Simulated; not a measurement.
## Two states of GdTl3

```
CELL_PARAMETERS angstrom
9.49928 0.00000 0.00000
0.00000 4.74964 0.00000
0.00000 0.00000 4.74964
ATOMIC_POSITIONS crystal
Gd 0.00000 0.00000 0.00000
Gd 0.50000 0.00000 0.00000
Tl 0.00000 0.50000 0.50000
Tl 0.50000 0.50000 0.50000
Tl 0.25000 0.00000 0.50000
Tl 0.75000 0.00000 0.50000
Tl 0.25000 0.50000 0.00000
Tl 0.75000 0.50000 0.00000
```

Level: PBE; 420 eV; 3×5×5 Γ-centred mesh; fermi-dirac occupations (width 0.1 eV); the program, fixed geometry.

State A: Gd1 up, Gd2 up (collinear spin). State B: Gd1 up, Gd2 down (collinear spin).

Compare the two self-consistent states.

State B is lower by 3.4 meV an atom at zero smearing. So small a gap isn't resolved on this mesh where a state is a metal.

```
state  free energy (meV/atom)  largest moment in a small sphere (μB)  net moment (μB/cell)  gap on mesh (eV)  pressure (GPa)  largest force (eV/Å)
    A                     3.2                                   6.97                 14.07             metal             1.9                  0.00
    B                     0.0                                   7.00                  0.00             metal             1.9                  0.00
```

Origin: a database entry at a rescaled volume. Caveats: f shells without a U or exact exchange are poorly placed.

Timing: of two timed runs behind this (inputs of 8 atoms), the shorter needed 68 s of wall time and the longer 1.8 min, on one thread (processor not recorded). The program was a development build.
